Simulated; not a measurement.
Band structure of SrRh₂

```
CELL_PARAMETERS angstrom
0.00000 3.84750 3.84750
3.84750 0.00000 3.84750
3.84750 3.84750 0.00000
ATOMIC_POSITIONS crystal
Sr 0.50000 0.50000 0.50000
Sr 0.75000 0.75000 0.75000
Rh 0.12500 0.12500 0.12500
Rh 0.62500 0.12500 0.12500
Rh 0.12500 0.12500 0.62500
Rh 0.12500 0.62500 0.12500
```

Atoms are numbered in the order listed.

The cell is COD entry 1523824, as deposited and not checked against the literature; nothing was relaxed. It is an old determination, and later ones may differ.

Theory: DFT, PBE, all-electron LAPW, scalar-relativistic.

Sampling and basis: a Γ-centred 8×8×8 k mesh, Fermi–Dirac smearing of 0.08 eV, basis error target 1 meV/atom, no spin polarisation.

Points in fractions of the reciprocal vectors of this cell: Γ (0, 0, 0), X (0.5, 0, 0.5), U (0.625, 0.25, 0.625), K (0.375, 0.375, 0.75), L (0.5, 0.5, 0.5), W (0.5, 0.25, 0.75). The path joins them by straight lines in the order Γ–X–U–K–Γ–L–W–X; legs that retrace an earlier one aren't tabulated. Energies are in eV from the Fermi level.

Metal or insulator at this level of theory?

No gap opens: metallic or semimetallic.

Tabulate bands 78 to 85, counted from the lowest band of the run, along the path.


```json
{"k (1/Å)": "0.00", "point": "Γ", "band 78": "-0.33", "band 79": "-0.26", "band 80": "-0.26", "band 81": "1.18", "band 82": "1.18", "band 83": "1.51", "band 84": "1.51", "band 85": "1.51"}
{"k (1/Å)": "0.20", "point": "", "band 78": "-0.42", "band 79": "-0.42", "band 80": "-0.27", "band 81": "0.79", "band 82": "0.97", "band 83": "0.97", "band 84": "1.30", "band 85": "1.63"}
{"k (1/Å)": "0.41", "point": "", "band 78": "-0.49", "band 79": "-0.49", "band 80": "-0.30", "band 81": "0.28", "band 82": "0.32", "band 83": "0.32", "band 84": "0.35", "band 85": "1.33"}
{"k (1/Å)": "0.61", "point": "", "band 78": "-0.80", "band 79": "-0.71", "band 80": "-0.71", "band 81": "-0.31", "band 82": "-0.17", "band 83": "-0.17", "band 84": "-0.01", "band 85": "1.44"}
{"k (1/Å)": "0.82", "point": "X", "band 78": "-1.62", "band 79": "-1.04", "band 80": "-1.04", "band 81": "-0.29", "band 82": "-0.29", "band 83": "-0.23", "band 84": "-0.23", "band 85": "1.89"}
{"k (1/Å)": "0.89", "point": "", "band 78": "-1.46", "band 79": "-1.04", "band 80": "-1.00", "band 81": "-0.35", "band 82": "-0.31", "band 83": "-0.22", "band 84": "-0.16", "band 85": "1.83"}
{"k (1/Å)": "0.96", "point": "", "band 78": "-1.26", "band 79": "-1.05", "band 80": "-0.90", "band 81": "-0.42", "band 82": "-0.34", "band 83": "-0.19", "band 84": "-0.06", "band 85": "1.66"}
{"k (1/Å)": "1.03", "point": "", "band 78": "-1.07", "band 79": "-1.04", "band 80": "-0.81", "band 81": "-0.48", "band 82": "-0.41", "band 83": "-0.16", "band 84": "0.06", "band 85": "1.45"}
{"k (1/Å)": "1.11", "point": "U", "band 78": "-1.07", "band 79": "-0.81", "band 80": "-0.73", "band 81": "-0.52", "band 82": "-0.51", "band 83": "-0.11", "band 84": "0.19", "band 85": "1.26"}
{"k (1/Å)": "1.23", "point": "", "band 78": "-0.91", "band 79": "-0.85", "band 80": "-0.65", "band 81": "-0.56", "band 82": "-0.53", "band 83": "-0.04", "band 84": "0.33", "band 85": "1.23"}
{"k (1/Å)": "1.36", "point": "", "band 78": "-0.90", "band 79": "-0.84", "band 80": "-0.67", "band 81": "-0.54", "band 82": "-0.53", "band 83": "0.01", "band 84": "0.44", "band 85": "1.28"}
{"k (1/Å)": "1.48", "point": "", "band 78": "-0.91", "band 79": "-0.85", "band 80": "-0.65", "band 81": "-0.56", "band 82": "-0.53", "band 83": "-0.04", "band 84": "0.33", "band 85": "1.23"}
{"k (1/Å)": "1.61", "point": "K", "band 78": "-1.07", "band 79": "-0.81", "band 80": "-0.73", "band 81": "-0.52", "band 82": "-0.51", "band 83": "-0.11", "band 84": "0.19", "band 85": "1.26"}
{"k (1/Å)": "1.82", "point": "", "band 78": "-0.68", "band 79": "-0.66", "band 80": "-0.61", "band 81": "-0.52", "band 82": "-0.07", "band 83": "0.07", "band 84": "0.62", "band 85": "0.97"}
{"k (1/Å)": "2.04", "point": "", "band 78": "-0.64", "band 79": "-0.47", "band 80": "-0.43", "band 81": "-0.31", "band 82": "0.41", "band 83": "0.71", "band 84": "0.96", "band 85": "1.07"}
{"k (1/Å)": "2.25", "point": "", "band 78": "-0.36", "band 79": "-0.31", "band 80": "-0.28", "band 81": "0.46", "band 82": "0.97", "band 83": "1.16", "band 84": "1.54", "band 85": "1.60"}
{"k (1/Å)": "2.47", "point": "Γ", "band 78": "-0.33", "band 79": "-0.26", "band 80": "-0.26", "band 81": "1.18", "band 82": "1.18", "band 83": "1.51", "band 84": "1.51", "band 85": "1.51"}
{"k (1/Å)": "2.65", "point": "", "band 78": "-0.34", "band 79": "-0.28", "band 80": "-0.28", "band 81": "0.80", "band 82": "0.80", "band 83": "1.46", "band 84": "1.51", "band 85": "1.64"}
{"k (1/Å)": "2.82", "point": "", "band 78": "-0.37", "band 79": "-0.30", "band 80": "-0.30", "band 81": "0.20", "band 82": "0.20", "band 83": "0.25", "band 84": "1.51", "band 85": "1.97"}
{"k (1/Å)": "3.00", "point": "", "band 78": "-1.01", "band 79": "-0.40", "band 80": "-0.36", "band 81": "-0.36", "band 82": "-0.06", "band 83": "-0.06", "band 84": "1.51", "band 85": "2.24"}
{"k (1/Å)": "3.18", "point": "L", "band 78": "-1.40", "band 79": "-0.41", "band 80": "-0.39", "band 81": "-0.39", "band 82": "-0.09", "band 83": "-0.09", "band 84": "1.51", "band 85": "2.47"}
{"k (1/Å)": "3.32", "point": "", "band 78": "-1.35", "band 79": "-0.45", "band 80": "-0.43", "band 81": "-0.41", "band 82": "-0.09", "band 83": "-0.09", "band 84": "1.25", "band 85": "1.95"}
{"k (1/Å)": "3.47", "point": "", "band 78": "-1.11", "band 79": "-0.67", "band 80": "-0.50", "band 81": "-0.47", "band 82": "-0.16", "band 83": "-0.07", "band 84": "0.74", "band 85": "1.40"}
{"k (1/Å)": "3.61", "point": "", "band 78": "-0.90", "band 79": "-0.84", "band 80": "-0.67", "band 81": "-0.54", "band 82": "-0.53", "band 83": "0.01", "band 84": "0.44", "band 85": "1.28"}
{"k (1/Å)": "3.76", "point": "W", "band 78": "-1.39", "band 79": "-0.67", "band 80": "-0.67", "band 81": "-0.64", "band 82": "-0.64", "band 83": "0.20", "band 84": "0.20", "band 85": "1.58"}
{"k (1/Å)": "3.86", "point": "", "band 78": "-1.36", "band 79": "-0.76", "band 80": "-0.76", "band 81": "-0.56", "band 82": "-0.56", "band 83": "0.12", "band 84": "0.12", "band 85": "1.64"}
{"k (1/Å)": "3.96", "point": "", "band 78": "-1.36", "band 79": "-0.88", "band 80": "-0.88", "band 81": "-0.46", "band 82": "-0.46", "band 83": "-0.02", "band 84": "-0.02", "band 85": "1.76"}
{"k (1/Å)": "4.06", "point": "", "band 78": "-1.45", "band 79": "-1.00", "band 80": "-1.00", "band 81": "-0.36", "band 82": "-0.36", "band 83": "-0.15", "band 84": "-0.15", "band 85": "1.86"}
{"k (1/Å)": "4.16", "point": "X", "band 78": "-1.62", "band 79": "-1.04", "band 80": "-1.04", "band 81": "-0.29", "band 82": "-0.29", "band 83": "-0.23", "band 84": "-0.23", "band 85": "1.89"}
```

Run time: the run behind this (6 atoms in its input) took 2 min on 2 threads (processor not recorded). The program was a development build.
